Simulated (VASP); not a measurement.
**TiB: single point with PBEsol**

The system is TiB.

```
CELL_PARAMETERS angstrom
0.00000 2.10100 2.10100
2.10100 0.00000 2.10100
2.10100 2.10100 0.00000
ATOMIC_POSITIONS crystal
Ti 0.75000 0.75000 0.75000
B 0.00000 0.00000 0.00000
```

```json
{
  "Program": "VASP 6.6.1",
  "Task": "single point",
  "Functional": "PBEsol",
  "Potentials or basis": "VASP PAW PBE potentials, release 64 (Ti_sv, B)",
  "Cutoff": "520 eV",
  "k mesh": "22 × 22 × 22",
  "Occupations": "gaussian, width 0.15 eV",
  "Spin": "no spin polarisation"
}
```

```json
{
 "Pressure": "112.2 GPa",
 "Band gap on the k mesh": "none (metal or under the smearing width)"
}
```

Levels at points of the mesh, in eV from the Fermi level:
```
           k point  band 6  band 7  band 8  band 9  band 10  band 11
(0.00, 0.00, 0.00)   -1.94   -1.94   -1.94    3.25     3.25    12.27
(0.50, 0.00, 0.00)   -2.49   -1.25   -1.25    4.17     4.17     5.92
(0.50, 0.50, 0.00)   -4.24    1.04    1.91    1.91     4.72     6.12
```

Wall time 100 s on 1 thread of Intel(R) Xeon(R) Platinum 8375C CPU @ 2.90GHz (Ice Lake), with other jobs on the host, peak memory 0.21 GiB.

Caveat: the pressure on the cell as given is tens of GPa; the PAW data sets were made with another functional, which shifts forces and pressure a little.
